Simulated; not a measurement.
# Two runs on NbGa₃

The cell is the one relaxed in the Materials Project (mp-1973), not relaxed further here; entries there can be hypothetical.

First run: DFT, LDA, PAW with the program's default frozen-core files, scalar-relativistic.

Command: `dft run input.yaml --threads 1 --pin off --max-ram 4096MiB --backend cpu --events-out ev --progress --plain --runs-dir out` The run took about 37 s on 1 thread of a shared machine.

```yaml
crystal:
  lattice:
    - [-1.8977151679, 1.8977151679, 4.3653698802]
    - [1.8977151679, -1.8977151679, 4.3653698802]
    - [1.8977151679, 1.8977151679, -4.3653698802]
  atoms:
    - { symbol: Nb, position: [0.0, 0.0, 0.0] }
    - { symbol: Ga, position: [0.5, 0.5, 0.0] }
    - { symbol: Ga, position: [0.75, 0.25, 0.5] }
    - { symbol: Ga, position: [0.25, 0.75, 0.5] }
kpoints:
  mp_grid: { grid: [12, 12, 12] }
  band_path:
    path:
      - [0.0, 0.0, 0.0]
      - [0.0, 0.0, 0.5]
      - [0.25, 0.25, 0.25]
      - [0.0, 0.5, 0.0]
      - [0.0, 0.0, 0.0]
      - [0.5, 0.5, -0.5]
      - [0.297245448, 0.702754552, -0.297245448]
      - [-0.297245448, 0.297245448, 0.297245448]
      - [0.0, 0.0, 0.0]
    npoints: 8
scf:
  occupations: { method: fermi_dirac, width: 0.03 }
hamiltonian:
  xc: lda
  pseudopotentials: { kind: paw }
output:
  forces: true
  stress: true
  eigenvalues: true
  efg: { contact_densities: true }
  populations: true
  bader: true
  dos: { projected: true, de: 0.2, e_range: [-14, 8] }
  write_density: true
  write_potential: true
  elf: true
  volumetric_format: npy
```

Result: converged; pressure -5.95 GPa; no gap on the k mesh; 7 SCF iterations.

The input is then changed:

```diff
@@ -27,5 +27,5 @@
 hamiltonian:
   xc: lda
-  pseudopotentials: { kind: paw }
+  pseudopotentials: { kind: paw_fr }
 output:
   forces: true
@@ -34,9 +34,6 @@
   efg: { contact_densities: true }
   populations: true
-  bader: true
-  dos: { projected: true, de: 0.2, e_range: [-14, 8] }
-  write_density: true
-  write_potential: true
-  elf: true
-  volumetric_format: npy
+magnetization:
+  noncollinear: true
+  spin_orbit: true
```

Problem. Predict the outcome of the changed run.

Solution. It converged; pressure -5.96 GPa; no gap on the k mesh; 10 SCF iterations.
